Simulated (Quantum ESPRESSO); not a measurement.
# NbRh in Quantum ESPRESSO: convergence with density cutoff

Input of the first run (density cutoff 180 Ry); the others differ in this setting and in those tied to it:

The input pw.in:

```
&CONTROL
  calculation = 'scf'
  prefix = 'pwscf'
  outdir = './tmp'
  pseudo_dir = './pseudo'
  tprnfor = .true.
  tstress = .true.
  disk_io = 'nowf'
/
&SYSTEM
  ibrav = 0
  nat = 2
  ntyp = 2
  ecutwfc = 45
  ecutrho = 180
  nbnd = 21
  occupations = 'smearing'
  smearing = 'gaussian'
  degauss = 0.00734986
/
&ELECTRONS
  conv_thr = 4d-10
  electron_maxstep = 120
  mixing_beta = 0.5
/
ATOMIC_SPECIES
Rh   102.9055 rh_pbe_v1.4.uspp.F.UPF
Nb    92.9064 nb_pbe_v1.uspp.F.UPF
CELL_PARAMETERS angstrom
   2.8420000000    0.0000000000    0.0000000000
   0.0000000000    2.8420000000    0.0000000000
   0.0000000000    0.0000000000    3.8090000000
ATOMIC_POSITIONS crystal
Rh     0.4998000000    0.4997710000    0.5028370000
Nb     0.0017350000    0.0022040000    0.0005080000
K_POINTS automatic
9 9 7 0 0 0
```

Potentials or basis: GBRV 1.5 PBE.

Run with:

```sh
$ OMP_NUM_THREADS=1 pw.x -in pw.in > pw.out
```

The cell isn't the ideal one: atoms moved at random, drawn with an rms of 0.02 Å.

Hardware: 1 thread of Intel(R) Xeon(R) Platinum 8375C CPU @ 2.90GHz (Ice Lake), with other jobs on the host.

Question: The values tried are 180 Ry, 225 Ry, 270 Ry, 315 Ry, 360 Ry, 450 Ry, 540 Ry, 720 Ry, loosest first. From which on does the energy stay within 1 meV/atom of the tightest run that finished?

Answer: From 270 Ry on.

| density cutoff | energy less the tightest run, at zero smearing (meV/atom) | pressure (GPa) | SCF cycles | CPU time (s) | peak memory (GiB) |
| --- | --- | --- | --- | --- | --- |
| 180 Ry | -1.06 | 7.07 | 9 | 52 | 0.19 |
| 225 Ry | -1.53 | 7.05 | 9 | 52 | 0.21 |
| 270 Ry | -0.14 | 7.03 | 9 | 55 | 0.2 |
| 315 Ry | -0.13 | 7.01 | 9 | 52 | 0.22 |
| 360 Ry | -0.06 | 7.01 | 9 | 58 | 0.24 |
| 450 Ry | -0.05 | 7.00 | 9 | 57 | 0.3 |
| 540 Ry | -0.01 | 7.01 | 9 | 62 | 0.35 |
| 720 Ry | 0.00 | 7.01 | 9 | 65 | 0.47 |

Against the tightest run, the pressure stays within 0.1 GPa from 180 Ry on. The tightest run that finished is the yardstick and may itself not be fully converged.

Quantum ESPRESSO was version 7.5.
